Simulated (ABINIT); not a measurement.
# AlPt3 (Pm-3m) in ABINIT: further runs, part 2 of 2

ABINIT 10.8.3 (patched build). The steps go on from the part before.

## 3. Single point, BLYP

File run.abi:

```
# Pseudopotentials
pp_dirpath "./"
pseudos "Pt.GGA_PBE-JTH.xml, Al.GGA_PBE-JTH.xml"

# Structure
acell 7.3509056321 7.3509056321 7.3509056321
rprim
     1.0000000000     0.0000000000     0.0000000000
     0.0000000000     1.0000000000     0.0000000000
     0.0000000000     0.0000000000     1.0000000000
ntypat 2
znucl 78 13
natom 4
typat 1 1 1 2
xred
     0.5000000000     0.0000000000     0.5000000000
     0.5000000000     0.5000000000     0.0000000000
     0.0000000000     0.5000000000     0.5000000000
     0.0000000000     0.0000000000     0.0000000000

# Plane-wave basis
ecut 517.016339 eV
pawecutdg 38.0
pawxcdev 0

# k points
kptopt 1
ngkpt 7 7 7
nshiftk 1
shiftk 0.0 0.0 0.0

# Exchange and correlation
ixc -106131

# Bands and occupations
nband 21
occopt 3
tsmear 0.05 eV

# SCF cycle
nstep 100
tolvrs 1.0e-9

# Output
iomode 3
prtwf 0
prtden 0
prteig 0
prtebands 0
```

Potentials or basis: JTH PAW PBE v2.0.

Launch:

```
abinit run.abi > log 2>&1
```

run.abo:

```text
.Version 10.8.3 of ABINIT
 Symmetries : space group Pm -3 m (#221); Bravais cP (primitive cubic)
================================================================================
 Values of the parameters that define the memory need of the present run
     intxc =       0    ionmov =       0      iscf =      17    lmnmax =      18
     lnmax =       6     mgfft =      30  mpssoang =       3    mqgrid =    3001
     natom =       4  nloc_mem =       2    nspden =       1   nspinor =       1
    nsppol =       1      nsym =      48    n1xccc =       1    ntypat =       2
    occopt =       3   xclevel =       2
       mpw =        1588          nfft =       27000          nkpt =          20
 PAW method is used; the additional fine FFT grid is defined by:
   mgfftf=        45    nfftf =     91125
================================================================================
================================================================================

--------------------------------------------------------------------------------
------------- Echo of variables that govern the present computation ------------
--------------------------------------------------------------------------------
 -outvars: echo values of preprocessed input variables --------
            acell      7.3509056321E+00  7.3509056321E+00  7.3509056321E+00 Bohr
              amu      1.95080000E+02  2.69815390E+01
             ecut      1.90000000E+01 Hartree
              ixc     -106131
         kptrlatt        7    0    0      0    7    0      0    0    7
          kptrlen      5.14563394E+01
            natom           4
            nband          21
            ngfft          30      30      30
          ngfftdg          45      45      45
             nkpt          20
            nstep         100
             nsym          48
           ntypat           2
           occopt           3
        pawecutdg      3.80000000E+01 Hartree
         pawxcdev           0
           prtden           0
        prtebands           0
           prteig           0
            prtwf           0
          spgroup         221
           tolvrs      1.00000000E-09
           tsmear      1.83746611E-03 Hartree
            typat      1  1  1  2
           useylm           1
           xangst      1.9449658687E+00  0.0000000000E+00  1.9449658687E+00
                       1.9449658687E+00  1.9449658687E+00  0.0000000000E+00
                       0.0000000000E+00  1.9449658687E+00  1.9449658687E+00
                       0.0000000000E+00  0.0000000000E+00  0.0000000000E+00
            xcart      3.6754528161E+00  0.0000000000E+00  3.6754528161E+00
                       3.6754528161E+00  3.6754528161E+00  0.0000000000E+00
                       0.0000000000E+00  3.6754528161E+00  3.6754528161E+00
                       0.0000000000E+00  0.0000000000E+00  0.0000000000E+00
             xred      5.0000000000E-01  0.0000000000E+00  5.0000000000E-01
                       5.0000000000E-01  5.0000000000E-01  0.0000000000E+00
                       0.0000000000E+00  5.0000000000E-01  5.0000000000E-01
                       0.0000000000E+00  0.0000000000E+00  0.0000000000E+00
            znucl       78.00000   13.00000

================================================================================

 chkinp: Checking input parameters for consistency.

================================================================================
== DATASET  1 ==================================================================

--- !DatasetInfo
iteration_state: {dtset: 1, }
dimensions: {natom: 4, nkpt: 20, mband: 21, nsppol: 1, nspinor: 1, nspden: 1, mpw: 1588, }
cutoff_energies: {ecut:  19.0, pawecutdg:  38.0, }
[... 118 lines left out ...]
       0.500000000000      0.000000000000      0.500000000000
       0.500000000000      0.500000000000      0.000000000000
       0.000000000000      0.500000000000      0.500000000000
       0.000000000000      0.000000000000      0.000000000000
 rms dE/dt=  0.0000E+00; max dE/dt=  0.0000E+00; dE/dt below (all hartree)
    1       0.000000000000      0.000000000000      0.000000000000
    2       0.000000000000      0.000000000000      0.000000000000
    3       0.000000000000      0.000000000000      0.000000000000
    4       0.000000000000      0.000000000000      0.000000000000

 cartesian coordinates (angstrom) at end:
    1      1.94496586868343     0.00000000000000     1.94496586868343
    2      1.94496586868343     1.94496586868343     0.00000000000000
    3      0.00000000000000     1.94496586868343     1.94496586868343
    4      0.00000000000000     0.00000000000000     0.00000000000000

 cartesian forces (hartree/bohr) at end:
    1     -0.00000000000000    -0.00000000000000    -0.00000000000000
    2     -0.00000000000000    -0.00000000000000    -0.00000000000000
    3     -0.00000000000000    -0.00000000000000    -0.00000000000000
    4     -0.00000000000000    -0.00000000000000    -0.00000000000000
 frms,max,avg= 0.0000000E+00 0.0000000E+00   0.000E+00  0.000E+00  0.000E+00 h/b

 cartesian forces (eV/Angstrom) at end:
    1     -0.00000000000000    -0.00000000000000    -0.00000000000000
    2     -0.00000000000000    -0.00000000000000    -0.00000000000000
    3     -0.00000000000000    -0.00000000000000    -0.00000000000000
    4     -0.00000000000000    -0.00000000000000    -0.00000000000000
 frms,max,avg= 0.0000000E+00 0.0000000E+00   0.000E+00  0.000E+00  0.000E+00 e/A
 length scales=  7.350905632100  7.350905632100  7.350905632100 bohr
              =  3.889931737367  3.889931737367  3.889931737367 angstroms
 Fermi (or HOMO) energy (hartree) =   0.37278   Average Vxc (hartree)=  -0.41455
 Eigenvalues (hartree) for nkpt=  20  k points:
 kpt#   1, nband= 21, wtk=  0.00292, kpt=  0.0000  0.0000  0.0000 (reduced coord)
  -0.01655    0.10616    0.15489    0.15489    0.15489    0.15626    0.15626    0.28030
   0.28030    0.28030    0.33671    0.33671    0.37578    0.38454    0.38454    0.38454
   0.39440    0.39440    0.39440    0.59025    0.63753
      occupation numbers for kpt#   1
   2.00000    2.00000    2.00000    2.00000    2.00000    2.00000    2.00000    2.00000
   2.00000    2.00000    2.00000    2.00000    0.32762    0.00331    0.00331    0.00331
   0.00002    0.00002    0.00002    0.00000    0.00000
 prteigrs : prtvol=0 or 1, do not print more k-points.

--- !EnergyTerms
iteration_state     : {dtset: 1, }
comment             : Components of total free energy in Hartree
kinetic             :  2.46179816579078E+01
hartree             :  1.00539634728648E+01
xc                  : -9.40578151164451E+00
Ewald energy        : -9.05393010319372E+01
psp_core            :  7.64542499984531E+00
local_psp           : -3.41177713544329E+01
PAW spherical_terms :  8.80140103257753E+00
internal            : -8.29440827348191E+01
'-kT*entropy'       : -8.52015499458974E-04
total_energy        : -8.29449347503186E+01
total_energy_eV     : -2.25704665663861E+03
...

--- !EnergyTermsDC
iteration_state     : {dtset: 1, }
comment             : '"Double-counting" decomposition of free energy'
band_energy         :  7.71862615778945E+00
Ewald energy        : -9.05393010319372E+01
psp_core            :  7.64542499984531E+00
xc_dc               : -8.66375446534641E+00
PAW spherical_terms :  8.94875328147815E-01
internal            : -8.29441290115010E+01
'-kT*entropy'       : -8.52015499458974E-04
total_energy_dc     : -8.29449810270005E+01
total_energy_dc_eV  : -2.25704791589128E+03
...

--- !EnergyTermsWithPAWCore
iteration_state     : {dtset: 1, }
comment             : 'Components of total free energy, including PAW core contributions'
Total energy        : -5.54870543707196E+04
Total energy DC     : -5.54870544169963E+04
Total energy (eV)   : -1.50987966813340E+06
Total energy DC (eV): -1.50987966939265E+06
...

 Cartesian components of stress tensor (hartree/bohr^3)
  sigma(1 1)= -5.88930962E-04  sigma(3 2)=  0.00000000E+00
  sigma(2 2)= -5.88930962E-04  sigma(3 1)=  0.00000000E+00
  sigma(3 3)= -5.88930962E-04  sigma(2 1)=  0.00000000E+00

-Cartesian components of stress tensor (GPa)         [Pressure=  1.7327E+01 GPa]
- sigma(1 1)= -1.73269471E+01  sigma(3 2)=  0.00000000E+00
- sigma(2 2)= -1.73269471E+01  sigma(3 1)=  0.00000000E+00
- sigma(3 3)= -1.73269471E+01  sigma(2 1)=  0.00000000E+00

== END DATASET(S) ==============================================================
================================================================================

 -outvars: echo values of variables after computation  --------
            acell      7.3509056321E+00  7.3509056321E+00  7.3509056321E+00 Bohr
           etotal     -8.2944981027E+01
            fcart     -0.0000000000E+00 -0.0000000000E+00 -0.0000000000E+00
                      -0.0000000000E+00 -0.0000000000E+00 -0.0000000000E+00
                      -0.0000000000E+00 -0.0000000000E+00 -0.0000000000E+00
                      -0.0000000000E+00 -0.0000000000E+00 -0.0000000000E+00
           strten     -5.8893096184E-04 -5.8893096184E-04 -5.8893096184E-04
                       0.0000000000E+00  0.0000000000E+00  0.0000000000E+00
           xangst      1.9449658687E+00  0.0000000000E+00  1.9449658687E+00
                       1.9449658687E+00  1.9449658687E+00  0.0000000000E+00
                       0.0000000000E+00  1.9449658687E+00  1.9449658687E+00
                       0.0000000000E+00  0.0000000000E+00  0.0000000000E+00
             xred      5.0000000000E-01  0.0000000000E+00  5.0000000000E-01
                       5.0000000000E-01  5.0000000000E-01  0.0000000000E+00
                       0.0000000000E+00  5.0000000000E-01  5.0000000000E-01
                       0.0000000000E+00  0.0000000000E+00  0.0000000000E+00
 Calculation completed.
```

What came out:

```
Free energy                                           : -2257.0479 eV
Pressure                                              : 17.3 GPa
Band gap on the k mesh                                : none (metal or under the smearing width)
Valence electrons inside the program's atomic spheres : Pt 8.72; Al 0.72
```

Levels at points of the mesh, in eV from the Fermi level:
```
           k point  band 12  band 13  band 14  band 15  band 16  band 17  band 18  band 19  band 20  band 21
(0.00, 0.00, 0.00)    -0.98     0.08     0.32     0.32     0.32     0.59     0.59     0.59     5.92     7.20
```

Caveat: the PAW data sets were made with another functional, which shifts forces and pressure a little. The run has no spin-orbit coupling, so splittings on Pt are missing.

## 4. Single point, AM05

run.abi, as its differences from that of step 3:

```diff
@@ -32,3 +32,3 @@
 # Exchange and correlation
-ixc -106131
+ixc -120135
```

Launch:

```
abinit run.abi > log 2>&1
```

It converged, with:

| Property | Result |
| --- | --- |
| Free energy | -2269.3463 eV |
| Pressure | -3.8 GPa |
| Band gap on the k mesh | none (metal or under the smearing width) |
| Valence electrons inside the program's atomic spheres | Pt 8.68; Al 0.70 |

Levels at points of the mesh, in eV from the Fermi level:
| k point | band 12 | band 13 | band 14 | band 15 | band 16 | band 17 | band 18 | band 19 | band 20 | band 21 |
| --- | --- | --- | --- | --- | --- | --- | --- | --- | --- | --- |
| (0.00, 0.00, 0.00) | -0.92 | 0.11 | 0.18 | 0.18 | 0.18 | 0.60 | 0.60 | 0.60 | 6.17 | 7.17 |

Caveat: the PAW data sets were made with another functional, which shifts forces and pressure a little. Spin-orbit coupling is left out, which matters for the levels of Pt.

## 5. Single point, revPBE

run.abi, as its differences from that of step 4:

```diff
@@ -32,3 +32,3 @@
 # Exchange and correlation
-ixc -120135
+ixc 14
```

Launch:

```
abinit run.abi > log 2>&1
```

Results (log left out):

```yaml
Free_energy: -2261.7629 eV
Pressure: 8.0 GPa
Band_gap_on_the_k_mesh: none (metal or under the smearing width)
Valence_electrons_inside_the_program's_atomic_spheres: Pt 8.68; Al 0.70
```

Levels at points of the mesh, in eV from the Fermi level:
```
           k point  band 13  band 14  band 15  band 16  band 17  band 18  band 19  band 20
(0.00, 0.00, 0.00)     0.10     0.21     0.21     0.21     0.60     0.60     0.60     6.18
```

Caveat: the PAW data sets were made with another functional, which shifts forces and pressure a little. The run has no spin-orbit coupling, so splittings on Pt are missing.

## 6. Summary

| level | gap on the mesh (eV) | pressure (GPa) |
| --- | --- | --- |
| RPBE | none | 9.0 |
| BLYP | none | 17.3 |
| AM05 | none | -3.8 |
| revPBE | none | 8.0 |

Alike in all rows: task single point; potentials or basis JTH PAW PBE v2.0; no spin polarisation; cell as given; k mesh 7 × 7 × 7; cutoff (eV) 517; smearing fermi-dirac 0.05 eV.

Every run on the cell as given and a fine mesh finds a metal. The pressure there spans -3.8 GPa (AM05) to 17.3 GPa (BLYP); a positive pressure means that this level wants a larger cell, a negative one a smaller.

Caveats: the PAW data sets were made with another functional, which shifts forces and pressure a little.

Absolute energies hang on the potentials; compare differences alone.
